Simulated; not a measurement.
CaGe2Pd2:

```
Pd Ge Ca
1.0
    -2.15458    2.15458    5.05605
     2.15458   -2.15458    5.05605
     2.15458    2.15458   -5.05605
Pd Ge Ca
2 2 1
Direct
  0.25000 0.75000 0.50000
  0.75000 0.25000 0.50000
  0.62379 0.62379 0.00000
  0.37621 0.37621 0.00000
  0.00000 0.00000 0.00000
```

The cell is a database's computed one.

| Quantity | Value |
| --- | --- |
| Program | unnamed code |
| Task | relaxation of cell and atoms |
| Functional | PBEsol |
| Potentials or basis | built-in PAW |
| Cutoff | 420 eV (not typed: the program's choice for these potentials) |
| k mesh | 9 × 9 × 9 |
| Occupations | fermi-dirac, width 0.05 eV |
| Spin | no spin polarisation |

At the start: volume 18.78 Å³/atom.

Question: How do energy, volume and symmetry change on relaxing?

Answer: It ends after 5 steps and the volume is 18.38 Å³/atom (-2.1 %); space group I4/mmm (No. 139, to 0.05 Å).

Step by step:
| step | energy change (eV) | largest force (eV/Å) | volume (Å³) |
| --- | --- | --- | --- |
| 1 | 0.0000 | 0.1425 | 93.89 |
| 2 | -0.0142 | 0.0457 | 91.69 |
| 3 | -0.0149 | 0.0151 | 91.90 |
| 4 | -0.0151 | 0.0023 | 91.88 |
| 5 | -0.0147 | 0.0022 | 91.88 |

Final structure:
```
Pd Ge Ca
1.0
    -2.12780    2.12780    5.07332
     2.12780   -2.12780    5.07332
     2.12780    2.12780   -5.07332
Pd Ge Ca
2 2 1
Direct
  0.25000 0.75000 0.50000
  0.75000 0.25000 0.50000
  0.62295 0.62295 0.00000
  0.37705 0.37705 0.00000
  0.00000 0.00000 0.00000
```

Caveat: the plane-wave basis is chosen anew once the cell has moved, so the energies of steps on either side of that aren't comparable; the PAW data sets come from PBE, with cores solved anew for the run's functional, which leaves a small shift of forces and pressure.

The PBEsol cell relaxation behind this (5 atoms in its input) took 20 s on 2 threads of Intel Xeon 6975P-C (Granite Rapids), with a peak memory of 0.62 GiB. Launch command: `dft run input.yaml --threads 2 --pin off --max-ram 5632MiB --backend cpu --events-out ev --progress --plain --runs-dir out`. The host was shared with other jobs. The program was a development build.
